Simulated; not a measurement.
Te3As2 (Kalgoorlieite):

```xyz
10
Lattice="7.1787 -2.0099 0.0000 7.1787 2.0099 0.0000 -0.8812 0.0000 9.8597" Properties=species:S:1:pos:R:3 pbc="T T T"
Te    8.1320    0.0000    9.5097
Te    5.3441    0.0000    0.3500
Te    2.6092    0.0000    6.5173
Te   10.8670    0.0000    3.3424
Te   13.3139    0.0000    7.0319
Te    0.1622    0.0000    2.8278
As    5.0590    0.0000    5.5155
As    8.4171    0.0000    4.3442
As   10.6914    0.0000    8.4715
As    2.7847    0.0000    1.3882
```

```yaml
Program: an electronic-structure code
Task: relaxation of cell and atoms
Functional: LDA
Potentials_or_basis: built-in PAW
Cutoff: "420 eV (not typed: the program's choice for these potentials)"
k_mesh: 7 × 7 × 3
Occupations: fermi-dirac, width 0.05 eV
Spin: no spin polarisation
```

At the start: volume 28.45 Å³/atom.

Task: Where does the relaxation end?

Result: It ends after 7 steps and the volume is 26.80 Å³/atom (-5.8 %); space group C2/m (No. 12, to 0.05 Å).

The path:
| step | energy change (eV) | largest force (eV/Å) | volume (Å³) |
| --- | --- | --- | --- |
| 1 | 0.0000 | 0.1496 | 284.53 |
| 2 | -0.0097 | 0.2759 | 255.52 |
| 3 | -0.1128 | 0.1082 | 270.95 |
| 4 | -0.1229 | 0.0262 | 268.67 |
| 5 | -0.1238 | 0.0118 | 268.09 |
| 6 | -0.1242 | 0.0074 | 267.98 |
| 7 | -0.1205 | 0.0075 | 267.98 |

Final structure:
```
Te As
1.0
     6.97130   -2.00332   -0.08149
     6.97130    2.00332   -0.08149
    -0.96764    0.00000    9.60534
Te As
6 4
Direct
  0.62216 0.62216 0.96062
  0.37784 0.37784 0.03938
  0.21819 0.21819 0.65820
  0.78181 0.78181 0.34180
  0.97328 0.97328 0.71665
  0.02672 0.02672 0.28335
  0.38685 0.38685 0.55239
  0.61315 0.61315 0.44761
  0.79998 0.79998 0.85839
  0.20002 0.20002 0.14161
```

Caveat: the plane-wave basis is chosen anew once the cell has moved, so the energies of steps on either side of that aren't comparable; the PAW data sets come from PBE, with cores solved anew for the run's functional, which leaves a small shift of forces and pressure.

Run time: the LDA cell relaxation behind this (10 atoms in its input) took 3.1 min (wall time) on 4 threads of Arm Neoverse V1, with a peak memory of 1.3 GiB. Command: `dft run input.yaml --threads 4 --pin off --max-ram 11264MiB --backend cpu --events-out ev --progress --plain --runs-dir out`. The host was shared with other jobs. The program was a development build.
